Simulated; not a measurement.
Runs of the program on MoS2. Symmetry: R3m, No. 160, trigonal system. The conventional cell has a = 3.160 Å, b = 3.160 Å, c = 18.450 Å, α = 90.00°, β = 90.00°, γ = 120.00°. Mo (site symmetry 3m) is surrounded by 6 S at 2.39 Å. S (site symmetry 3m) is surrounded by 3 Mo at 2.39 Å. S (site symmetry 3m) has 3 Mo at 2.39 Å as nearest neighbours. Measurements of this composition are mostly on another form, of space group No. 194.

| task | level | spin | cell | k mesh | smearing | points for each segment of the path | atoms under strain | gap on the mesh (eV) | pressure (GPa) | relaxed volume (Å³/atom) | largest force (eV/Å) |
| --- | --- | --- | --- | --- | --- | --- | --- | --- | --- | --- | --- |
| relaxation of cell and atoms | PBEsol+D4 | off | relaxed | 10 × 10 × 10 | fermi-dirac 0.05 eV | - | - | 0.66 | 0.0 | 16.68 | - |
| relaxation of cell and atoms | revPBE | off | relaxed | 10 × 10 × 10 | fermi-dirac 0.05 eV | - | - | 1.65 | 0.0 | 25.99 | - |
| relaxation of cell and atoms | PBEsol+D3(BJ) | off | relaxed | 10 × 10 × 10 | fermi-dirac 0.05 eV | - | - | 0.52 | 0.0 | (c) | 0.01 |
| band structure | RPBE | off | as given | 10 × 10 × 10 | fermi-dirac 0.05 eV | 14 | - | 1.00 | 8.1 | - | 0.59 |
| relaxation of cell and atoms | RPBE | off | relaxed | 10 × 10 × 10 | fermi-dirac 0.05 eV | - | - | (b) | 0.0 | 23.91 | - |
| elastic constants | LDA | off | as given | 7 × 7 × 7 | fixed | - | relaxed | 0.99 | -2.6 | - | - |
| band structure | revPBE | off | as given | 10 × 10 × 10 | fermi-dirac 0.05 eV | 14 | - | 0.99 | 7.3 | - | 0.57 |
| band structure | PBEsol | SOC, no magnetisation | as given | 7 × 7 × 7 | fermi-dirac 0.05 eV | 14 | - | 1.01 | 0.3 | - | (a) |

Alike in all rows: potentials or basis built-in PAW; cutoff (eV) 420.

Q: Fill in the values left out.

A: (a) 0.26; (b) 1.56; (c) 16.21.

Caveats: the PAW data sets come from PBE, with cores solved anew for the run's functional, which leaves a small shift of forces and pressure; the plane-wave basis is chosen anew once the cell has moved, so the energies of steps on either side of that aren't comparable (some runs); the k mesh misses the band edges, so the gap on the mesh is wider than the one along the path (some runs); the volume moved by over 15 % (some runs); the volume moved by +47 % from the deposited cell, more than functionals usually miss (some runs); the volume moved by +35 % from the deposited cell, more than functionals usually miss (some runs); odd divisions of the mesh miss points on the zone boundary, where band edges often lie, so the gap on the mesh can be too wide (some runs).

A k mesh can miss the band edges, and rows without SOC leave out spin-orbit coupling on Mo.

Cost: 8 timed runs behind this (inputs of 3 atoms) took 19 s to 4.6 min of wall time each (median 78 s), on 2 threads of Intel Xeon at 2.5 GHz (Skylake/Cascade Lake). For example: RPBE band structure, 19 s; revPBE band structure, 23 s; PBEsol+D4 cell relaxation, 75 s; PBEsol+D3(BJ) cell relaxation, 81 s; RPBE cell relaxation, 2.9 min; revPBE cell relaxation, 4.6 min. Launch command: `dft run input.yaml --threads 2 --pin off --max-ram 5632MiB --backend cpu --events-out ev --progress --plain --runs-dir out`. Each time covers all that its run computed. The hosts were shared, so the times are rough. The program was a development build.
